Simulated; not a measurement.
Crystal: NbRh.

```xyz
2
Lattice="2.8420 0.0000 0.0000 0.0000 2.8420 0.0000 0.0000 0.0000 3.8090" Properties=species:S:1:pos:R:3 pbc="T T T"
Rh    1.4210    1.4210    1.9045
Nb    0.0000    0.0000    0.0000
```

```yaml
Program: an electronic-structure code
Task: relaxation of cell and atoms
Functional: HSEsol
Potentials_or_basis: built-in PAW
Cutoff: "420 eV (not typed: the program's choice for these potentials)"
k_mesh: 5 × 5 × 4
Occupations: fermi-dirac, width 0.05 eV
Spin: no spin polarisation
```

At the start: volume 15.38 Å³/atom.

How do energy, volume and symmetry change on relaxing?

It ends after 4 steps and the volume is 15.14 Å³/atom (-1.6 %); space group P4/mmm (No. 123, to 0.05 Å).

The path:
```tsv
step	energy change (eV)	largest force (eV/Å)	volume (Å³)
1	0.0000	0.0000	30.77
2	-0.0064	0.0000	30.31
3	-0.0064	0.0000	30.28
4	-0.0062	0.0000	30.28
```

Final structure:
```
CELL_PARAMETERS angstrom
2.82694 0.00000 0.00000
0.00000 2.82694 0.00000
0.00000 0.00000 3.78951
ATOMIC_POSITIONS crystal
Rh 0.50000 0.50000 0.50000
Nb 0.00000 0.00000 0.00000
```

Caveat: the k mesh is coarse (spacing up to 0.44 Å⁻¹), so the values aren't converged, least of all with exact exchange; the plane-wave basis is chosen anew once the cell has moved, so the energies of steps on either side of that aren't comparable; the PAW data sets come from PBE, with cores solved anew for the run's functional, which leaves a small shift of forces and pressure.

The HSEsol cell relaxation behind this (2 atoms in its input) took 37 s of wall time on one NVIDIA H100 GPU, with 2 threads of AMD EPYC 7R13 (Zen 3). The host was shared with other jobs. The program was a development build.
